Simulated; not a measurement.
# TiS2: stress in a strained cell

TiS2 is deformed so: equal xx and yy strain of +2 %. What stress and forces result, by LAPW, PAW and all-electron datasets made for the crystal?

Method: DFT PBE, scalar-relativistic.

## 1. The structure to begin with

It takes space group P-3m1 (No. 164, trigonal). Conventional cell: a = 3.412 Å, b = 3.412 Å, c = 5.695 Å, α = 90.00°, β = 90.00°, γ = 120.00°. Ti (site symmetry -3m) has 6 S at 2.43 Å as nearest neighbours. S (site symmetry 3m) has 3 Ti at 2.43 Å as nearest neighbours.

As a file:

```cif
data_structure
_symmetry_space_group_name_H-M 'P 1'
_symmetry_Int_Tables_number 1
_cell_length_a 3.4120
_cell_length_b 3.4120
_cell_length_c 5.6950
_cell_angle_alpha 90.000
_cell_angle_beta 90.000
_cell_angle_gamma 120.000
_cell_volume 57.42
loop_
_atom_site_label
_atom_site_type_symbol
_atom_site_fract_x
_atom_site_fract_y
_atom_site_fract_z
_atom_site_occupancy
Ti1 Ti 0.00000 0.00000 0.00000 1
S1 S 0.33333 0.66667 0.25000 1
S2 S 0.66667 0.33333 0.75000 1
```

Atoms are numbered in the order of the input: Ti1, S2, S3.

## 2. The deformed structure

Space group P-3m1 before, P-3m1 after.

## 3. Full-potential LAPW

The input, input.yaml:

```yaml
crystal:
  lattice:
    - [3.480240584, 0.0, 0.0]
    - [-1.740120292, 3.0139767571, 0.0]
    - [0.0, 0.0, 5.695]
  atoms:
    - { symbol: Ti, position: [0.0, 0.0, 0.0] }
    - { symbol: S, position: [0.3333333333, 0.6666666667, 0.25] }
    - { symbol: S, position: [0.6666666667, 0.3333333333, 0.75] }
kpoints:
  mp_grid: { grid: [14, 14, 7] }
  band_path:
    path:
      - [0.0, 0.0, 0.0]
      - [0.5, 0.0, 0.0]
      - [0.3333333333, 0.3333333333, 0.0]
      - [0.0, 0.0, 0.0]
      - [0.0, 0.0, 0.5]
      - [0.5, 0.0, 0.5]
      - [0.3333333333, 0.3333333333, 0.5]
      - [0.0, 0.0, 0.5]
      - [0.5, 0.0, 0.5]
    npoints: 5
scf:
  occupations: { method: fermi_dirac, width: 0.05 }
hamiltonian:
  xc: pbe
  pseudopotentials: { kind: all_electron, lapw: { basis_error: 0.001 } }
output:
  forces: true
  stress: true
  eigenvalues: true
```

Launch:

```bash
$ dft run input.yaml --threads 1 --pin off --max-ram 6144MiB --backend cpu --events-out ev --progress --plain --runs-dir out
```

The log of the run, shortened:

```text
LAPW: plane waves up to 7.997 Å⁻¹, error target 1.0e-3 eV per atom; small_component_spin mean_spin; S in spheres of 1.102 Å, 14 of its electrons in bands, Dirac shells []; Ti in spheres of 1.361 Å, 12 of its electrons in bands, Dirac shells []
[...]
Pseudopotentials: kind: all_electron
Pseudopotential: Ti, LAPW, valence charge 12, Koelling and Harmon's equation, gaussian nucleus
Pseudopotential: S, LAPW, valence charge 14, Koelling and Harmon's equation, gaussian nucleus
Functional definition: PBE
[...]
Crystal: 3 atoms, lattice volume = 59.737 Å³
Basis set: ecut = 243.6611215537207 eV, 537 PW (Γ), exchange–correlation at level 2
Bands: 24, of which v1, the nominal top of the filled ones, is band 20 counted from 1 (19 counted from 0)
Symmetry: 12 space group operations
Space group: P-3m1 (ITA 164), of the structure as read, at distance tolerance 3.9e-5 Å
k-points: 144 of 1372
[...]
SCF iter   1: F=—  HF=-44963.426528 eV  |F-HF|=—  |Δ(HF+E_count)|=         —  Δρ=5.03e-2  dr2=2.05e0  ethr=5.12e-3  ⟨swp⟩=2.0  Hψ=24905  notcnv=0
[...]
the basis was enlarged: its passes take 307.3 KiB over the memory plan, 1 of 1 planned eigensolver slots
[...]
SCF iter   9: F=-44962.526237 eV  HF=-44962.526237 eV  |F-HF|=3.79e-9  |Δ(HF+E_count)|=   6.15e-8  Δρ=1.21e-6  dr2=1.34e-9  ethr=6.41e-10  ⟨swp⟩=2.1  Hψ=9867  notcnv=0
[...]
NSCF: frozen V_eff on 41 k-points
SCF converged after 9 iterations
Free energy (F): -44962.526237 eV
[...]
E sigma→0 (E₀):  -44962.524837 eV
Entropy (-TS):   -0.002801 eV (-0.934 meV/atom)
Fermi energy:    7.989624 eV
[...]
--- Forces (eV/Å), atoms counted from 1 ---
  atom   1  Ti    -0.00000000     0.00000000     0.00000000
  atom   2  S     -0.00000000     0.00000000    -0.45218357
  atom   3  S      0.00000000    -0.00000000     0.45218357
[...]
--- Stress (GPa, compression-positive) ---
       -4.042835       0.000000       0.000000
        0.000000      -4.042835      -0.000000
        0.000000      -0.000000      -1.501700
  P = ⅓ Tr σ = -3.1958 GPa (-31.958 kbar)
--- Band table (eV; the first three rows and the last of 144) ---
  k-point 0: bands = ["-197.1052", "-197.1052", "-141.8820", "-141.8820", "-141.8820", "-141.8820", "-141.8756", "-141.8756", "-49.7923", "-26.0059", "-25.9704", "-25.9704", "-5.5536", "-3.9357", "2.8816", "5.2265", "5.2265", "7.9501", "7.9501", "8.0208", "8.4197", "8.4197", "8.8956", "11.2350"]
[...]
```

It took 37 s on 1 thread of Intel Xeon Platinum 8488C (Sapphire Rapids), shared host; peak memory 0.68 GiB.

Read from it: pressure -3.20 GPa; no gap; largest force 0.452 eV/Å.

## 4. PAW on the default files

The input, input.yaml:

```yaml
crystal:
  lattice:
    - [3.480240584, 0.0, 0.0]
    - [-1.740120292, 3.0139767571, 0.0]
    - [0.0, 0.0, 5.695]
  atoms:
    - { symbol: Ti, position: [0.0, 0.0, 0.0] }
    - { symbol: S, position: [0.3333333333, 0.6666666667, 0.25] }
    - { symbol: S, position: [0.6666666667, 0.3333333333, 0.75] }
kpoints:
  mp_grid: { grid: [14, 14, 7] }
scf:
  occupations: { method: fermi_dirac, width: 0.05 }
hamiltonian:
  xc: pbe
  pseudopotentials: { kind: paw }
output:
  forces: true
  stress: true
  eigenvalues: true
  efg: { contact_densities: true }
```

Launch:

```bash
$ dft run input.yaml --threads 1 --pin off --max-ram 6144MiB --backend cpu --events-out ev --progress --plain --runs-dir out
```

The log of the run:

```text
Engine: dft
Pseudopotentials: kind: paw
Pseudopotential: Ti, paw, valence charge 12, recommended cutoff 420 eV (normal)
Pseudopotential: S, paw, valence charge 6, recommended cutoff 420 eV (normal)
[... 1 set-up line as earlier in the session ...]
  parameter kappa = 0.804
  parameter beta = 0.06672455060314922
  exchange = pbe_x(kappa = kappa, mu = beta*pi^2/3)
  correlation = pbe_c(beta = beta)
Crystal: 3 atoms, lattice volume = 59.737 Å³
Basis set: ecut = 420 eV, 1141 PW (Γ), exchange–correlation on 48×48×80 points (8 copies of the dense FFT grid, shifted against one another)
Bands: 16, of which v1, the nominal top of the filled ones, is band 12 counted from 1 (11 counted from 0)
[... 2 set-up lines as earlier in the session ...]
k-points: 144 of 1372
Non-local potential: Ti, projectors of the file, l = 0: 3, l = 1: 2, l = 2: 3, l = 3: 1
Non-local potential: S, projectors of the file, l = 0: 2, l = 1: 2, l = 2: 2
PAW form: soft (Blöchl's): semilocal exchange-correlation on the pseudo side does not see the compensation charge
PAW one-centre angular grid: Ti, 590 points (default); XC on 64 Gauss nodes
PAW one-centre angular grid: S, 110 points (default); XC on 64 Gauss nodes
Initial density: superposition of atomic densities (neutral atoms: chi_scale 0, normalization atom), corrected by the library's trained network
Initial wavefunctions: pseudopotential atomic-orbital guess
Functional: x = pbe(κ = 0.804, μ = 0.2195149727645171), c = pbe(β = 0.06672455060314922)
SCF iter   1: F=—  HF=-4307.638778 eV  |F-HF|=—  |Δ(HF+E_count)|=         —  Δρ=3.67e-3  dr2=1.33e-2  ethr=1.77e-3  ⟨swp⟩=5.0  Hψ=12479  notcnv=0
preconditioner: auto → Kerker (q_TF=auto, 2.344 Å⁻¹)  [metal: Δε(μ)=0.011 eV  Ē_g=6.785 eV  σ=0.050 eV  W_gap=0.06  n_scr=10 (ndim 8)  ℏωp=19.2 eV  f_vac=0.009  D(μ)=0.25/eV (n_scr^D=0)]
SCF iter   2: F=—  HF=-4307.637574 eV  |F-HF|=—  |Δ(HF+E_count)|=   1.20e-3  Δρ=1.77e-3  dr2=3.20e-3  ethr=5.54e-5  ⟨swp⟩=1.4  Hψ=3522  notcnv=0
SCF iter   3: F=—  HF=-4307.637471 eV  |F-HF|=—  |Δ(HF+E_count)|=   1.04e-4  Δρ=2.11e-4  dr2=5.41e-5  ethr=1.33e-5  ⟨swp⟩=2.0  Hψ=2515  notcnv=0
SCF iter   4: F=—  HF=-4307.637511 eV  |F-HF|=—  |Δ(HF+E_count)|=   4.02e-5  Δρ=6.16e-5  dr2=2.96e-6  ethr=2.25e-7  ⟨swp⟩=2.5  Hψ=3370  notcnv=0
SCF iter   5: F=—  HF=-4307.637512 eV  |F-HF|=—  |Δ(HF+E_count)|=   9.46e-7  Δρ=1.68e-5  dr2=3.82e-7  ethr=1.23e-8  ⟨swp⟩=2.1  Hψ=3216  notcnv=0
SCF iter   6: F=-4307.637512 eV  HF=-4307.637512 eV  |F-HF|=1.32e-9  |Δ(HF+E_count)|=   1.88e-7  Δρ=4.36e-6  dr2=2.51e-8  ethr=4.17e-10  ⟨swp⟩=4.3  Hψ=7589  notcnv=0
SCF 1 converged in 6 iterations: F = -4307.637512 eV  dr2 = 2.51e-8
SCF converged after 6 iterations
Free energy (F): -4307.637512 eV
Harris-Foulkes:  -4307.637512 eV  (|F-HF|=1.32e-9)
Internal energy: -4307.634713 eV  (E = F + TS)
E sigma→0 (E₀):  -4307.636113 eV
Entropy (-TS):   -0.002799 eV (-0.933 meV/atom)
Fermi energy:    7.301750 eV
--- Per-component energies (eV) ---
  E_band       = -226.360583
  E_kinetic    = 482.524459
  E_local      = -1575.900138  (includes V_loc(G=0)·N_el)
  E_nonlocal   = 62.608467
  E_hartree    = 639.539414
  E_xc         = -291.504071
  E_vxc        = -296.533597  (∫ρ·V_xc dr)
  E_paw        = -2246.531697  (= ΣΔE_a)
  E_vpaw       = -178.142349  (= ΣTr[D̂ρ^β])
  E_aug_tail   = 0.000125  (compensation charges beyond the density's cutoff)
  E_ewald      = -1378.371273
  E_smearing   = -0.002799  (= −TS)
  E_closure    = 0.000000  (closes the sum)
  Σ components = -4307.637512   (vs F -4307.637512, Δ=0.00e0)
--- Forces (eV/Å), atoms counted from 1 ---
  atom   1  Ti    -0.00000000    -0.00000000     0.00000000
  atom   2  S      0.00000000    -0.00000000    -0.45326206
  atom   3  S      0.00000000     0.00000000     0.45326206
  max |Σ_I F_I| component: 2.77e-31 eV/Å
--- Stress (GPa, compression-positive) ---
       -4.049032       0.000000       0.000000
        0.000000      -4.049032       0.000000
        0.000000       0.000000      -1.517187
  P = ⅓ Tr σ = -3.2051 GPa (-32.051 kbar)
--- PAW observables at the nuclei: V_zz in 10²¹ V/m², potentials from the cell's mean, atoms counted from 1 ---
  atom   1  Ti V_zz =    -1.637089   η = 0.0000   by run symmetry: allowed
            electrostatic potential = -2524.273769 V   contact ρ = 56786.071500 e/Å³
  atom   2  S  V_zz =    -0.962968   η = 0.0000   by run symmetry: allowed
            electrostatic potential = -1633.311634 V   contact ρ = 19769.990243 e/Å³
  atom   3  S  V_zz =    -0.962968   η = 0.0000   by run symmetry: allowed
            electrostatic potential = -1633.311634 V   contact ρ = 19769.990243 e/Å³
--- Band table (eV; the first three rows and the last of 144) ---
  k-point 0: bands = ["-50.4789", "-26.6910", "-26.6560", "-26.6560", "-6.2436", "-4.6241", "2.1938", "4.5373", "4.5373", "7.2617", "7.2617", "7.3327", "7.7313", "7.7313", "8.2080", "10.5474"]
  k-point 1: bands = ["-50.4789", "-26.6910", "-26.6560", "-26.6560", "-6.1945", "-4.7131", "2.3832", "4.5460", "4.5460", "6.8698", "7.2265", "7.2265", "7.7284", "7.7284", "8.4042", "10.6020"]
  k-point 2: bands = ["-50.4789", "-26.6910", "-26.6560", "-26.6560", "-6.0606", "-4.9326", "2.8945", "4.5660", "4.5660", "6.0056", "7.1503", "7.1503", "7.7212", "7.7212", "8.6004", "10.7249"]
  k-point 143: bands = ["-50.4690", "-26.7332", "-26.7176", "-26.6692", "-4.5434", "-4.4936", "2.9675", "3.1006", "3.7167", "4.4435", "5.1443", "5.2613", "8.2743", "8.6609", "8.7066", "10.5210"]
```

Wall time 6.1 s (1 thread of Intel Xeon Platinum 8488C (Sapphire Rapids), shared host); peak memory 0.49 GiB.

Read from it: pressure -3.21 GPa; no gap; largest force 0.453 eV/Å; Vzz Ti1 -1.64 (η = 0.00), S2 -0.96 (η = 0.00) (10²¹ V/m²).

## 5. Datasets made for this crystal

input.yaml, as its differences from that of step 4:

```diff
@@ -15,3 +15,3 @@
   xc: pbe
-  pseudopotentials: { kind: paw }
+  pseudopotentials: { kind: all_electron, datasets: crystal }
 output:
```

Launch:

```bash
$ dft run input.yaml --threads 1 --pin off --max-ram 6144MiB --backend cpu --events-out ev --progress --plain --runs-dir out
```

The log of the run:

```text
hamiltonian.pseudopotentials.datasets: crystal makes datasets for this crystal and solves the spheres of its atoms anew in each pass: cutoff 280.0 eV, the density's 1120.0 eV; for an error of 0.50 meV an atom under PBE, 1.5 meV for the cell; an energy difference from a run of another recipe may be off by several times the error for the cell, under r2SCAN by more, where some 0.1 meV an atom stays at smaller errors; S in spheres of 1.159 Å, 6 of its electrons in bands; Ti in spheres of 1.296 Å, 4 of its electrons in bands, 8 on its site; only band paths and densities of states list, in semicore columns, the levels of the semicore shells that are solved separately: 3s of Ti, 3p of Ti
[... 2 set-up lines as earlier in the session ...]
Pseudopotential: Ti, paw, valence charge 12, recommended cutoff 280 eV (normal), Koelling and Harmon's equation, gaussian nucleus
Pseudopotential: S, paw, valence charge 6, recommended cutoff 280 eV (normal), Koelling and Harmon's equation, gaussian nucleus
[... 5 set-up lines as earlier in the session ...]
Crystal: 3 atoms, lattice volume = 59.737 Å³
Basis set: ecut = 280 eV, 627 PW (Γ), exchange–correlation on 40×40×64 points (8 copies of the dense FFT grid, shifted against one another)
Bands: 12, of which v1, the nominal top of the filled ones, is band 8 counted from 1 (7 counted from 0)
[... 2 set-up lines as earlier in the session ...]
k-points: 144 of 1372
Non-local potential: Ti, projectors of the file, l = 0: 1, l = 1: 1, l = 2: 2
Non-local potential: S, projectors of the file, l = 0: 1, l = 1: 1, l = 2: 2
[... 1 set-up line as earlier in the session ...]
PAW one-centre angular grid: Ti, 590 points (default); XC on its mesh's 1931 points in the sphere
PAW one-centre angular grid: S, 110 points (default); XC on its mesh's 1931 points in the sphere
Initial density: superposition of atomic densities (neutral atoms: chi_scale 0, normalization atom)
[... 2 set-up lines as earlier in the session ...]
iter 1 solved again at ethr=2.64e-2 eV; its pass at ethr=1.00e-1 eV (dr2=4.22e0 eV) is discarded
SCF iter   1: F=—  HF=-44963.443279 eV  |F-HF|=—  |Δ(HF+E_count)|=         —  Δρ=7.55e-2  dr2=4.57e0  ethr=2.64e-2  ⟨swp⟩=2.0  Hψ=9584  notcnv=0
preconditioner: auto → none  [insulator: Δε(μ)=1.040 eV  Ē_g=7.777 eV  σ=0.050 eV  W_gap=1.00  n_scr=8 (ndim 8)  ℏωp=19.2 eV  f_vac=0.000  D(μ)=0.00/eV (n_scr^D=0)  ε∞_Penn≈7.1]
SCF iter   2: F=—  HF=-44965.255837 eV  |F-HF|=—  |Δ(HF+E_count)|=    1.81e0  Δρ=1.91e-1  dr2=4.13e1  ethr=2.64e-2  ⟨swp⟩=4.1  Hψ=5987  notcnv=0  recentre
SCF iter   3: F=—  HF=-44962.986810 eV  |F-HF|=—  |Δ(HF+E_count)|=    2.27e0  Δρ=5.85e-2  dr2=2.97e0  ethr=2.64e-2  ⟨swp⟩=4.1  Hψ=5308  notcnv=0  defer=8
SCF iter   4: F=—  HF=-44962.575594 eV  |F-HF|=—  |Δ(HF+E_count)|=   4.11e-1  Δρ=3.05e-2  dr2=7.50e-1  ethr=1.86e-2  ⟨swp⟩=2.0  Hψ=3462  notcnv=0
SCF iter   5: F=—  HF=-44962.652650 eV  |F-HF|=—  |Δ(HF+E_count)|=   7.71e-2  Δρ=3.41e-2  dr2=1.24e0  ethr=4.69e-3  ⟨swp⟩=4.0  Hψ=5128  notcnv=0  defer=1
SCF iter   6: F=—  HF=-44962.575455 eV  |F-HF|=—  |Δ(HF+E_count)|=   7.72e-2  Δρ=2.24e-2  dr2=5.21e-1  ethr=4.69e-3  ⟨swp⟩=2.0  Hψ=3456  notcnv=0
SCF iter   7: F=—  HF=-44962.532072 eV  |F-HF|=—  |Δ(HF+E_count)|=   4.34e-2  Δρ=8.45e-3  dr2=7.28e-2  ethr=3.25e-3  ⟨swp⟩=2.1  Hψ=4485  notcnv=0
SCF iter   8: F=—  HF=-44962.527445 eV  |F-HF|=—  |Δ(HF+E_count)|=   4.63e-3  Δρ=4.75e-3  dr2=2.20e-2  ethr=4.55e-4  ⟨swp⟩=2.6  Hψ=3546  notcnv=0
iter 9 solved again at ethr=9.57e-6 eV; its pass at ethr=1.38e-4 eV (dr2=1.53e-3 eV) is discarded
SCF iter   9: F=—  HF=-44962.527133 eV  |F-HF|=—  |Δ(HF+E_count)|=   3.11e-4  Δρ=1.12e-3  dr2=1.25e-3  ethr=9.57e-6  ⟨swp⟩=2.8  Hψ=7837  notcnv=0  defer=3
eigensolver tolerance schedule: the retry pair's looser diagonalisation over-reported the residual by 0.22 of it (diagonalisation noise at 0.24 of the residual, at the tolerance the schedule requests for it); recorded, not acted on — ethr = c·dr2/N_el stays at c = 1.0e-1
SCF iter  10: F=—  HF=-44962.527006 eV  |F-HF|=—  |Δ(HF+E_count)|=   1.28e-4  Δρ=3.42e-4  dr2=1.35e-4  ethr=7.83e-6  ⟨swp⟩=2.0  Hψ=2972  notcnv=0  defer=4
SCF iter  11: F=—  HF=-44962.527013 eV  |F-HF|=—  |Δ(HF+E_count)|=   6.85e-6  Δρ=9.30e-5  dr2=1.00e-5  ethr=8.42e-7  ⟨swp⟩=3.5  Hψ=3537  notcnv=0  defer=4
SCF iter  12: F=—  HF=-44962.527011 eV  |F-HF|=—  |Δ(HF+E_count)|=   1.18e-6  Δρ=3.59e-5  dr2=1.27e-6  ethr=6.27e-8  ⟨swp⟩=2.6  Hψ=3069  notcnv=0  defer=1
SCF iter  13: F=—  HF=-44962.527011 eV  |F-HF|=—  |Δ(HF+E_count)|=   5.58e-8  Δρ=1.81e-5  dr2=3.97e-7  ethr=7.93e-9  ⟨swp⟩=2.9  Hψ=3137  notcnv=0
SCF iter  14: F=—  HF=-44962.527011 eV  |F-HF|=—  |Δ(HF+E_count)|=   3.05e-8  Δρ=1.99e-6  dr2=3.15e-9  ethr=2.48e-9  ⟨swp⟩=2.7  Hψ=3086  notcnv=0
SCF iter  15: F=-44962.527017 eV  HF=-44962.527017 eV  |F-HF|=5.79e-8  |Δ(HF+E_count)|=   5.37e-6  Δρ=1.16e-5  dr2=1.06e-8  ethr=1.97e-11  ⟨swp⟩=4.3  Hψ=5256  notcnv=0
SCF 1 converged in 15 iterations: F = -44962.527013 eV  dr2 = 1.06e-8
  Residual-converged pass: ⟨swp⟩=2.1  Hψ=2460  notcnv=0  max |occ|·‖R‖ = 6.4e-6 eV (tolerance 6.5e-6 eV)  dr2=1.06e-8  dr2_onsite=1.08e-8  max |Δocc| = 1.6e-9
SCF converged after 15 iterations
Free energy (F): -44962.527013 eV
Harris-Foulkes:  -44962.527013 eV  (|F-HF|=5.79e-8)
Internal energy: -44962.524212 eV  (E = F + TS)
E sigma→0 (E₀):  -44962.525612 eV
Entropy (-TS):   -0.002802 eV (-0.934 meV/atom)
Past the cutoff: the bands carry plane waves up to 1.75 times it, of which those up to 1.5 times it add -0.000212 eV an atom, each by itself; the spheres take 0.000078 eV an atom off the energy for waves past 1.75 times it
By the cutoff:   a pressure is off by up to 0.005 GPa (1.2 times the spheres' own share and the shells' term, over an atom's volume, and 0.004 GPa: a bound that held against runs at twice the plane waves)
Past the cutoffs: a stress includes 0.0016 GPa for waves and charges beyond them, in addition to the slope of what the spheres take
In the spheres:  the bands' charges fall short by 3.8e-7 e at most (sound up to 1e-3), those of shells solved beside the bands by 2.7e-6 e (sound up to 5e-4)
Fermi energy:    7.989557 eV
--- Per-component energies (eV) ---
  The terms above E_closure are by the made datasets' own strengths, without shells solved beside the bands.
--- Forces (eV/Å), atoms counted from 1 ---
  atom   1  Ti     0.00000000     0.00000000     0.00000000
  atom   2  S     -0.00000000    -0.00000000    -0.45195661
  atom   3  S      0.00000000     0.00000000     0.45195661
  max |Σ_I F_I| component: 5.55e-17 eV/Å
--- Stress (GPa, compression-positive) ---
       -4.043712       0.000000       0.000000
        0.000000      -4.043712      -0.000000
        0.000000      -0.000000      -1.502570
  P = ⅓ Tr σ = -3.1967 GPa (-31.967 kbar)
  It holds what live shells' own plane waves past their cutoff add
--- PAW observables at the nuclei: V_zz in 10²¹ V/m², potentials from the cell's mean, atoms counted from 1 ---
  atom   1  Ti V_zz =    -1.609362   η = 0.0000   by run symmetry: allowed
            electrostatic potential = -2524.149038 V   contact ρ = 56833.532784 e/Å³
  atom   2  S  V_zz =    -0.963770   η = 0.0000   by run symmetry: allowed
            electrostatic potential = -1633.189806 V   contact ρ = 19788.085290 e/Å³
  atom   3  S  V_zz =    -0.963770   η = 0.0000   by run symmetry: allowed
            electrostatic potential = -1633.189806 V   contact ρ = 19788.085290 e/Å³
--- Band table (eV; the first three rows and the last of 144) ---
  k-point 0: bands = ["-5.5536", "-3.9356", "2.8816", "5.2265", "5.2265", "7.9501", "7.9501", "8.0207", "8.4196", "8.4196", "8.8955"]
  k-point 1: bands = ["-5.5045", "-4.0246", "3.0710", "5.2352", "5.2352", "7.5581", "7.9149", "7.9149", "8.4168", "8.4168", "9.0913"]
  k-point 2: bands = ["-5.3705", "-4.2442", "3.5820", "5.2552", "5.2552", "6.6944", "7.8387", "7.8387", "8.4095", "8.4095", "9.2870"]
  k-point 143: bands = ["-3.8547", "-3.8049", "3.6561", "3.7891", "4.4055", "5.1320", "5.8319", "5.9487", "8.9624", "9.3491", "9.3948"]
```

It took 27 s on 1 thread of Intel Xeon Platinum 8488C (Sapphire Rapids), shared host; peak memory 0.81 GiB.

In short: pressure -3.20 GPa; no gap; largest force 0.452 eV/Å; Vzz Ti1 -1.61 (η = 0.00), S2 -0.96 (η = 0.00) (10²¹ V/m²).

## 6. Stress and forces compared

Stress (GPa, compression positive):

```
          method     xx     yy     zz    yz    xz    xy
            LAPW  -4.04  -4.04  -1.50  0.00  0.00  0.00
             PAW  -4.05  -4.05  -1.52  0.00  0.00  0.00
crystal datasets  -4.04  -4.04  -1.50  0.00  0.00  0.00
```

Forces (eV/Å):

```
atom  LAPW x  LAPW y  LAPW z  PAW x  PAW y   PAW z  crystal datasets x  crystal datasets y  crystal datasets z
 Ti1   0.000   0.000   0.000  0.000  0.000   0.000               0.000               0.000               0.000
  S2   0.000   0.000  -0.452  0.000  0.000  -0.453               0.000               0.000              -0.452
  S3   0.000   0.000   0.452  0.000  0.000   0.453               0.000               0.000               0.452
```

```
          method  pressure (GPa)  largest force (eV/Å)  Vzz Ti1 (10²¹ V/m²)  Vzz S2 (10²¹ V/m²)  SCF cycles, all passes
            LAPW           -3.20                 0.452                    –                   –                       9
             PAW           -3.21                 0.453                -1.64               -0.96                       6
crystal datasets           -3.20                 0.452                -1.61               -0.96                      15
```

## 7. What came out

| quantity | value |
| --- | --- |
| pressure | LAPW -3.20, PAW -3.21, crystal datasets -3.20 GPa |
| largest shear or deviatoric stress (LAPW) | 1.69 GPa |

In words: The largest part of the stress beyond the pressure is 1.69 GPa in size, in the zz component; the atoms are carried along and not relaxed. No run of the undeformed cell stands beside it, so the pressure holds what the given cell had before the change. PAW: stress within 0.02 GPa of LAPW, forces within 1 meV/Å. Crystal datasets: stress within 0.01 GPa of LAPW, forces within 1 meV/Å.
